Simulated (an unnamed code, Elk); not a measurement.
## Band structure of CaS

```
CELL_PARAMETERS angstrom
0.00000 2.84300 2.84300
2.84300 0.00000 2.84300
2.84300 2.84300 0.00000
ATOMIC_POSITIONS crystal
Ca 0.00000 0.00000 0.00000
S 0.50000 0.50000 0.50000
```

Atom numbers follow the list: Ca1, S2.

Conventional cell: a = 5.686 Å, b = 5.686 Å, c = 5.686 Å, α = 90.00°, β = 90.00°, γ = 90.00°. Ca (atom 1) has 6 S at 2.84 Å as nearest neighbours. Around S (atom 2) lie 6 Ca at 2.84 Å.

The cell is COD entry 1011236, as deposited and not checked against the literature; nothing was relaxed. It is an old determination, and later ones may differ.

These are results of DFT, TB-mBJ exchange potential with LDA correlation, all-electron APW+lo, Dirac cores, scalar-relativistic bands (Elk 11.2.3 with local patches), not measurements.

Settings: a Γ-centred 8×8×8 k mesh, Fermi–Dirac smearing of 0.0272 eV, R·Kmax = 8 on the mean sphere radius, lmax = 10, no spin polarisation; local orbitals for empty d or f shells were added to the species files; the unnamed code's LAPW agrees with Elk's plain run of this crystal within 0.15 eV in the gap (where the two part, Elk's levels and gaps are left out).

Points in fractions of the reciprocal vectors of this cell: Γ (0, 0, 0), X (0.5, 0, 0.5), U (0.625, 0.25, 0.625), K (0.375, 0.375, 0.75), L (0.5, 0.5, 0.5), W (0.5, 0.25, 0.75). The path joins them by straight lines in the order Γ–X–U–K–Γ–L–W–X; legs that retrace an earlier one aren't tabulated. Energies are in eV from the top of the valence band.

Problem. Is there a gap, and where are the band edges?

Solution. 3.32 eV, indirect from Γ to X (0.5, 0, 0.5).

Problem. List the levels between -5 and 5 eV at the symmetry points.

Solution. 
Γ: 0.00 (×3), 4.89 (×3)
X: -2.01, -0.73 (×2), 3.32
U: -1.78, -1.62, -0.93, 4.54
K: -1.78, -1.62, -0.93, 4.54
L: -2.70, -1.06 (×2)
W: -1.54 (×2), -1.38

Problem. What is the character of the state at the top of the valence band on the path?

Solution. S p 66 % inside the spheres, with 32 % between them (or in higher l).

Problem. What is the character of the state at the bottom of the conduction band on the path?

Solution. Ca d 36 %, S d 7 % inside the spheres, with 57 % between them (or in higher l).

Wall-clock times with 2 atoms in the input: unnamed code, 6.9 s on one thread of Intel Xeon Platinum 8488C (Sapphire Rapids). The times give a sense of scale. The hosts were shared, so the times are rough. The unnamed code was a development build.
